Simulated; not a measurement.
SrHfN2: what symmetry allows forces and stress to be

```
Sr Hf N
1.0
     1.58495    0.91507    5.94773
    -1.58495    0.91507    5.94773
     0.00000   -1.83014    5.94773
Sr Hf N
1 1 2
Direct
  0.00027 0.00027 0.00027
  0.49133 0.49133 0.49133
  0.23397 0.23397 0.23397
  0.77442 0.77442 0.77442
```

All numbers below come from an electronic-structure code, DFT PBE, scalar-relativistic, plane waves, PAW.

Cutoff 420 eV; k points 12×12×12 on the computed 4-atom cell (Γ-centred); Gaussian smearing, width 0.05 eV; no spin polarisation.

This distorted cell has space group R3m, with 6 operations.

Question: Without a calculation: in which directions can each atom feel a force?

Answer: A force must be left unchanged by every operation that keeps its atom in place, so it lies in the space that those operations leave fixed. Atoms that the group maps onto each other feel forces of one size.
```csv
atom,site symmetry,operations at the site,equivalent to atom,allowed force (Cartesian)
Sr1,3m,6,1,"along (0.00, 0.00, 1.00)"
Hf2,3m,6,2,"along (0.00, 0.00, 1.00)"
N3,3m,6,3,"along (0.00, 0.00, 1.00)"
N4,3m,6,4,"along (0.00, 0.00, 1.00)"
```

That leaves 4 independent force components of 12, tied by 1 condition that the forces sum to zero, so 3 remain. A relaxation in this cell that keeps the symmetry moves the atoms in these directions alone.

Question: And the stress tensor?

Answer: It must be invariant under the point group, which leaves 2 independent components: yz, xz, xy vanish; xx = yy.

Question: Do the computed values obey this?

Answer: Yes. Forces (eV/Å):
```
Sr1  0.000  0.000 -2.322
Hf2  0.000  0.000  5.656
N3   0.000  0.000  0.472
N4   0.000  0.000 -3.807
```

Stress (GPa, compression positive, xx yy zz yz xz xy): 36.03 36.03 10.38 0.00 0.00 0.00. The program imposes the same operations on density, forces and stress, so this confirms the analysis and is no independent test of the calculation.

Spin–orbit coupling is left out, which can shift energies with elements as heavy as these.

The PBE single point behind this (4 atoms in its input) took 8.3 s of wall time on one thread (processor not recorded). The program was a development build.
